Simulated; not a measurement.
input.yaml

```yaml
crystal:
  lattice:
    - [3.1966985242, 0.0, 0.0]
    - [-1.5983492621, 2.7684221302, 0.0]
    - [0.0, 0.0, 5.0578]
  atoms:
    - { symbol: Hf, position: [0.3333333333, 0.6666666667, 0.25] }
    - { symbol: Hf, position: [0.6666666667, 0.3333333333, 0.75] }
hamiltonian:
  xc: pbe
  pseudopotentials:
    kind: paw
    paw:
      Hf: "pseudopotentials/Hf.paw"
basis:
  ecutwfc: 420
  fft_grid_basis: typed
kpoints:
  mp_grid: { grid: [11, 11, 6], shift: [0, 0, 0] }
magnetization:
  spin_polarized: false
scf:
  occupations: { method: fermi_dirac, width: 0.1 }
relax:
  max_steps: 60
  f_tol: 0.01
  cell: {}
```

Output

```
Engine: dft, x86_64-unknown-linux-gnu
Pseudopotentials: kind: paw
Pseudopotential: Hf, paw, valence charge 26, recommended cutoff 420 eV (normal) 
Functional definition: PBE
  parameter kappa = 0.804
  parameter beta = 0.06672455060314922
  exchange = pbe_x(kappa = kappa, mu = beta*pi^2/3)
  correlation = pbe_c(beta = beta)
Crystal: 2 atoms, lattice volume = 44.761 Å³
Basis set: ecut = 420 eV, 881 PW (Γ), exchange–correlation on 48×48×72 points (8 copies of the dense FFT grid, shifted against one another)
Bands: 32, of which v1, the nominal top of the filled ones, is band 26 counted from 1 (25 counted from 0)
Symmetry: 24 space group operations
Space group: P63/mmc (ITA 194), of the structure as read, at distance tolerance 3.6e-5 Å
k-points: 64 of 726
Non-local potential: Hf, projectors of the file, l = 0: 3, l = 1: 2, l = 2: 2, l = 3: 3
PAW form: soft (Blöchl's): semilocal exchange-correlation on the pseudo side does not see the compensation charge
PAW one-centre angular grid: Hf, 590 points (default); XC on 64 Gauss nodes
Initial density: superposition of atomic densities (neutral atoms: chi_scale 0, normalization atom), corrected by the library's trained network
Initial wavefunctions: pseudopotential atomic-orbital guess
Functional: x = pbe(κ = 0.804, μ = 0.2195149727645171), c = pbe(β = 0.06672455060314922)
SCF iter   1: F=—  HF=-31442.749432 eV  |F-HF|=—  |Δ(HF+E_count)|=         —  Δρ=2.88e-3  dr2=1.79e-3  ethr=1.77e-3  ⟨swp⟩=4.5  Hψ=6739  notcnv=0
SCF iter   2: F=—  HF=-31442.749759 eV  |F-HF|=—  |Δ(HF+E_count)|=   3.27e-4  Δρ=1.81e-3  dr2=7.84e-4  ethr=3.44e-6  ⟨swp⟩=2.5  Hψ=3930  notcnv=0
SCF iter   3: F=—  HF=-31442.749984 eV  |F-HF|=—  |Δ(HF+E_count)|=   2.24e-4  Δρ=2.88e-4  dr2=3.34e-5  ethr=1.51e-6  ⟨swp⟩=3.0  Hψ=3718  notcnv=0
SCF iter   4: F=—  HF=-31442.749990 eV  |F-HF|=—  |Δ(HF+E_count)|=   6.10e-6  Δρ=1.58e-4  dr2=6.10e-6  ethr=6.42e-8  ⟨swp⟩=2.0  Hψ=3709  notcnv=0
SCF iter   5: F=—  HF=-31442.749988 eV  |F-HF|=—  |Δ(HF+E_count)|=   1.66e-6  Δρ=5.39e-5  dr2=6.92e-7  ethr=1.17e-8  ⟨swp⟩=2.0  Hψ=3195  notcnv=0
SCF iter   6: F=-31442.749988 eV  HF=-31442.749988 eV  |F-HF|=1.03e-8  |Δ(HF+E_count)|=   4.64e-7  Δρ=1.28e-5  dr2=3.60e-8  ethr=1.92e-10  ⟨swp⟩=5.2  Hψ=8817  notcnv=0
SCF 1 converged in 6 iterations: F = -31442.749988 eV  dr2 = 3.60e-8
relax step   1: F+E_penalty+E_count = -31442.74998845 eV  Δ(F+E_penalty+E_count) = +0.000e0 eV  max|allowed force component| = 2.591e-16 eV/Å  Δτ_max = 0.0000 Å  P = +0.860 GPa  Ω = 44.761 Å³  (6 SCF iters, dr2 threshold 1.00e-7 eV, accepted)
Crystal: 2 atoms, lattice volume = 45.628 Å³
...
SCF 3 converged in 8 iterations: F = -31442.750848 eV  dr2 = 1.82e-12
relax step   3: F+E_penalty+E_count = -31442.75084812 eV  Δ(F+E_penalty+E_count) = -8.597e-4 eV  max|allowed force component| = 4.950e-16 eV/Å  Δτ_max = 0.0000 Å  P = -0.012 GPa  Ω = 45.122 Å³  energy of the carried Pulay correction = -1.008e-4 eV  (8 SCF iters, accepted)
Initial wavefunctions: pseudopotential atomic-orbital guess (no wavefunctions were taken with the density)
iter 1 solved again at ethr=4.54e-9 eV; its pass at ethr=3.10e-3 eV (dr2=2.36e-6 eV) is discarded
SCF iter   1: F=—  HF=-31442.750909 eV  |F-HF|=—  |Δ(HF+E_count)|=         —  Δρ=9.98e-6  dr2=6.21e-9  ethr=4.54e-9  ⟨swp⟩=3.9  Hψ=13730  notcnv=0
SCF iter   2: F=—  HF=-31442.750939 eV  |F-HF|=—  |Δ(HF+E_count)|=   2.95e-5  Δρ=6.79e-6  dr2=8.69e-9  ethr=1.19e-11  ⟨swp⟩=3.2  Hψ=5015  notcnv=0
SCF iter   3: F=—  HF=-31442.750939 eV  |F-HF|=—  |Δ(HF+E_count)|=   1.22e-9  Δρ=3.98e-6  dr2=2.25e-9  ethr=1.19e-11  ⟨swp⟩=2.0  Hψ=3556  notcnv=0
SCF iter   4: F=—  HF=-31442.750939 eV  |F-HF|=—  |Δ(HF+E_count)|=   1.13e-9  Δρ=3.64e-7  dr2=2.71e-11  ethr=4.32e-12  ⟨swp⟩=3.0  Hψ=3896  notcnv=0
SCF iter   5: F=-31442.750939 eV  HF=-31442.750939 eV  |F-HF|=7.28e-12  |Δ(HF+E_count)|=  1.46e-11  Δρ=9.42e-8  dr2=1.09e-12  ethr=1.00e-12  ⟨swp⟩=6.7  Hψ=10528  notcnv=0
SCF 4 converged in 5 iterations: F = -31442.750939 eV  dr2 = 1.09e-12
relax step   4: F+E_penalty+E_count = -31442.75093851 eV  Δ(F+E_penalty+E_count) = -9.039e-5 eV  max|allowed force component| = 3.886e-16 eV/Å  Δτ_max = 0.0000 Å  P = -0.012 GPa  Ω = 45.122 Å³  stress off target by 1.62e-2 GPa  SCF on the basis re-selected at this cell (its energy is not comparable with the rows above)  (5 SCF iters)
basis re-selected at this cell: Δ(F+E_penalty+E_count) = -9.039e-5 eV, ΔP = +0.000 GPa vs the last step (what re-selecting the basis moved, of the pressure what is left beyond the Pulay correction that the steps carried, after the strain that the cell walked since its last selection, with what the two solves' SCF thresholds leave and, on support functions, any second-order correction that the steps lacked; it is no measure of the basis error at this ecutwfc). This SCF's stress stands 1.62e-2 GPa from its target on what of the cell is left free (relax.cell.stress_tol is 5.00e-2 GPa) and its largest allowed force component is 3.89e-16 eV/Å (relax.f_tol is 1.00e-2 eV/Å): within both
SCF converged after 5 iterations
Free energy (F): -31442.750939 eV
Harris-Foulkes:  -31442.750939 eV  (|F-HF|=7.28e-12)
Internal energy: -31442.693404 eV  (E = F + TS)
E sigma→0 (E₀):  -31442.722171 eV
Entropy (-TS):   -0.057534 eV (-28.767 meV/atom)
Fermi energy:    19.705085 eV
--- Per-component energies (eV) ---
  E_band       = 62.143527
  E_kinetic    = 847.874311
  E_local      = -10187.424810  (includes V_loc(G=0)·N_el)
  E_nonlocal   = -2488.755695
  E_hartree    = 4789.309023
  E_xc         = -600.101285
  E_vxc        = -532.216359  (∫ρ·V_xc dr)
  E_paw        = -13855.509922  (= ΣΔE_a)
  E_vpaw       = 2844.048055  (= ΣTr[D̂ρ^β])
  E_aug_tail   = -0.000002  (compensation charges beyond the density's cutoff)
  E_ewald      = -9948.085023
  E_smearing   = -0.057534  (= −TS)
  E_closure    = -0.000000  (closes the sum)
  Σ components = -31442.750939   (vs F -31442.750939, Δ=0.00e0)
--- Forces (eV/Å), atoms counted from 1 ---
  atom   1  Hf    -0.00000000     0.00000000     0.00000000
  atom   2  Hf     0.00000000    -0.00000000    -0.00000000
  max |Σ_I F_I| component: 1.85e-17 eV/Å
--- Stress (GPa, compression-positive) ---
       -0.016248      -0.000000       0.000000
       -0.000000      -0.016248       0.000000
        0.000000       0.000000      -0.003472
  P = ⅓ Tr σ = -0.0120 GPa (-0.120 kbar)
--- Relaxed structure (3 steps of the walk, 2 accepted, 1 SCFs on fresh bases) ---
  F+E_penalty+E_count = -31442.75093851 eV   max|allowed force component| = 3.886e-16 eV/Å   (the final SCF, on the basis selected at the relaxed cell)
  cell:  # Å, volume = 45.1220 Å³
    - [3.2045059551725052, -1.849576681805057e-33, -3.318385010747074e-19]
    - [-1.6022529775862526, 2.775183563757907, 1.659192505373537e-19]
    - [-5.250331734535089e-19, 0.0, 5.073821593236123]
  atoms:
    - { symbol: Hf, position: [0.33333333333333326, 0.6666666666666665, 0.25] }
    - { symbol: Hf, position: [0.6666666666666666, 0.33333333333333326, 0.7500000000000001] }
```

Time and hardware: the PBE relaxation behind this (2 atoms in its input) took 19 s (wall time) on one thread (processor not recorded). The program was a development build.
